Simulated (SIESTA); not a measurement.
# TiW under changes of volume

One of the cells (16.055 Å³/atom); the others are scaled copies at fixed shape and fractional positions:

```xyz
2
Lattice="1.5937 -2.2546 0.0000 1.5937 2.2546 0.0000 0.0000 0.0000 4.4681" Properties=species:S:1:pos:R:3 pbc="T T T"
W     1.5937    0.0000    2.2341
Ti    0.0000    0.0000    0.0000
```

The cell comes from a database or a generator and needn't be the stable form of this composition.

* Program: SIESTA 5.4.2
* Functional: LDA
* Potentials or basis: PseudoDojo 0.4 standard (LDA files)
* Basis: DZP (energy shift 0.003 Ry; two zetas on semicore shells)
* Grid cutoff: 800 Ry
* Energy shift: 0.003 Ry
* k mesh: 10 × 10 × 6
* Occupations: fermi-dirac, width 0.05 eV
* Spin: no spin polarisation

| volume (Å³/atom) | energy over the lowest point (meV/atom) | pressure (GPa) |
| --- | --- | --- |
| 15.092 | ? | ? |
| 15.413 | 0.00 | -0.7 |
| 15.734 | 6.15 | -5.1 |
| 16.055 | 20.62 | -9.1 |
| 16.376 | 42.61 | -12.7 |
| 16.697 | 71.48 | -15.9 |
| 17.018 | 106.56 | -18.9 |

What does the run at 15.092 Å³/atom give?

Energy over the lowest point 3.07 meV/atom; pressure 4.1 GPa.

Worked out: A Birch-Murnaghan fit of order 3 (a polynomial in V^(-2/3)) to the other rows has its minimum at 15.35 Å³/atom, just outside them, with B0 = V·E''(V) = 222 GPa and B' = 3.6 at fixed shape and positions, which overstates the stiffness. It gives 2.99 meV/atom at 15.092 Å³/atom, against the run's 3.07, and -dE/dV = 3.9 GPa, against 4.1.

Energies are extrapolated to zero smearing.

Caveats: short orbitals over semicore shells can move pressures by several GPa; the basis of atomic orbitals isn't converged, which shifts pressures, moduli and gaps.

Time and hardware: 7 timed runs behind this (LDA single point; inputs of 2 atoms) needed 66 to 77 s of wall time each (median 71 s), on one thread of Arm Neoverse V2. Launch command of the longest: `siesta < TiW.fdf > TiW.out 2>&1`. The hosts were shared with other jobs, which can slow a run.
